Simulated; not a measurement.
The system is NbW.

```xyz
2
Lattice="1.6174 -2.2736 0.0000 1.6174 2.2736 0.0000 0.0000 0.0000 4.5985" Properties=species:S:1:pos:R:3 pbc="T T T"
W     1.6174    0.0000    2.2992
Nb    0.0000    0.0000    0.0000
```

The cell comes from a database or a generator and needn't be the stable form of this composition.

Base run:

```yaml
Program: an electronic-structure code
Functional: PBE
Potentials_or_basis: all-electron LAPW, scalar-relativistic
Cutoff: 273 eV (chosen from the basis error)
Basis_error_allowed: 0.001 eV/atom
k_mesh: 10 × 10 × 6
Occupations: fermi-dirac, width 0.05 eV
Spin: no spin polarisation
```

Its results: pressure 0.6 GPa.

Task: The run is repeated on the same cell with these changes: functional from PBE to LDA. What comes out?

Result: Pressure -11.4 GPa.

LDA binds more tightly than PBE, so the same cell stands under less pressure.

Wall time of the runs with 2 atoms in the input: PBE band structure, 1.8 min; LDA band structure, 2 min. They ran on one thread of Intel Xeon at 2.5 GHz (Skylake/Cascade Lake). Each time covers all that its run computed. The hosts were shared, and the program was a development build.
